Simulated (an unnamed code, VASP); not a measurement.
This is a calculation of HfS2 for the unnamed code.

input.yaml

```yaml
crystal:
  lattice:
    - [3.63966418, 0.0, 0.0]
    - [-1.81983209, 3.1520416411, 0.0]
    - [0.0, 0.0, 6.05556247]
  atoms:
    - { symbol: Hf, position: [0.0, 0.0, 0.0] }
    - { symbol: S, position: [0.3333333333, 0.6666666667, 0.23604795] }
    - { symbol: S, position: [0.6666666667, 0.3333333333, 0.76395205] }
hamiltonian:
  xc: pbe
  pseudopotentials: { kind: paw }
kpoints:
  mp_grid: { grid: [8, 8, 5] }
scf:
  occupations: { method: gaussian, width: 0.03 }
output:
  forces: true
  stress: true
  eigenvalues: true
```

Potentials or basis: unnamed-code PAW.

Run with:

```sh
$ dft run input.yaml --threads 2 --pin off --max-ram 5632MiB --backend cpu --events-out ev --progress --plain --runs-dir out
```

Task: Translate it to VASP 6.6.1. Potentials there: VASP PAW PBE potentials, release 64 (Hf_pv, S).

Result: As run (the cutoff follows the program's own potentials):

File INCAR:

```
SYSTEM = HfS2
PREC = Accurate
ENCUT = 520
EDIFF = 1E-7
ISMEAR = 0
SIGMA = 0.03
LREAL = .FALSE.
LASPH = .TRUE.
NELM = 80
ALGO = Normal
ISIF = 2
LWAVE = .FALSE.
LCHARG = .FALSE.
GGA = PE
NBANDS = 18
```

File KPOINTS:

```
Automatic mesh
0
G
  8 8 5
  0 0 0
```

The input POSCAR:

```
HfS2
1.0
    3.6396641800      0.0000000000      0.0000000000
   -1.8198320900      3.1520416411      0.0000000000
    0.0000000000      0.0000000000      6.0555624700
Hf S
1 2
Direct
    0.0000000000      0.0000000000      0.0000000000
    0.3333333333      0.6666666667      0.2360479500
    0.6666666667      0.3333333333      0.7639520500
```

Potentials or basis: VASP PAW PBE potentials, release 64 (Hf_pv, S).

Launch:

```sh
$ cat potpaw_PBE.64/Hf_pv/POTCAR potpaw_PBE.64/S/POTCAR > POTCAR
$ mpirun -np 1 vasp_std > vasp.out
```

Both were run:

|  | VASP | unnamed code | unnamed code less VASP |
| --- | --- | --- | --- |
| gap on the k mesh at the Fermi level (eV) | 1.22 | 1.20 | -0.017 |
| least direct gap on the mesh (eV) | 1.93 | 1.92 | -0.012 |
| pressure (GPa) | 1.3 | 1.9 | +0.56 |
| largest component of the traceless stress (GPa) | 0.65 | 0.56 | -0.088 |
| rms of the force components (eV/Å) | 0.070 | 0.102 | +0.0315 |

Atom by atom the forces differ by 0.031 eV/Å (rms over components). With one functional, cell and mesh, what is left measures potentials, basis and numerics. The two sets of potentials don't hold the same shells in valence.

Caveats: spin-orbit coupling is left out, which moves the levels of the heavy elements; this functional lacks dispersion, which binds the layers, so the pressure and a relaxed spacing across them are unreliable; an odd mesh through Γ misses points on the zone boundary, where band edges often lie (VASP); odd divisions of the mesh miss points on the zone boundary, where band edges often lie, so the gap on the mesh can be too wide (unnamed code). PBE gaps usually lie below the measured ones, often by a third to a half.

Time and hardware:

- unnamed code: 6.4 s of wall time on 2 threads of an Intel Xeon at 2.5 GHz (Skylake/Cascade Lake), started by `dft run input.yaml --threads 2 --pin off --max-ram 5632MiB --backend cpu --events-out ev --progress --plain --runs-dir out`.

Each time is that of a single run on a shared host, so it is rough. A time includes anything else that the run computed. The unnamed code was a development build. These times show the scale of the cost.
